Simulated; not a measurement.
Crystal: CuPd.

```
CELL_PARAMETERS angstrom
1.51733 -2.19697 0.00000
1.51733 2.19697 0.00000
0.00000 0.00000 4.18800
ATOMIC_POSITIONS crystal
Pd 0.50000 0.50000 0.50000
Cu 0.00000 0.00000 0.00000
```

The cell comes from a database or a generator and needn't be the stable form of this composition.

Base run:

| Quantity | Value |
| --- | --- |
| Program | unnamed code |
| Functional | PBEsol |
| Potentials or basis | all-electron LAPW, scalar-relativistic |
| Cutoff | 297 eV |
| Density cutoff | 1186 eV |
| Basis error allowed | 0.001 eV/atom |
| k mesh | 11 × 11 × 7 |
| Occupations | fermi-dirac, width 0.05 eV |
| Spin | no spin polarisation |

Its results: pressure -8.5 GPa.

Problem. The run is repeated on the same cell with these changes: functional from PBEsol to LDA. What comes out?

Solution. Pressure -13.8 GPa.

LDA binds more tightly than PBEsol, so the same cell stands under less pressure.

Not every run made on this cell is shown here.

Wall-clock times with 2 atoms in the input: PBEsol band structure, 34 s; LDA band structure, 34 s. They ran on one thread of Intel Xeon Platinum 8488C (Sapphire Rapids). This isn't a like-for-like benchmark. The hosts were shared with other jobs. The program was a development build.
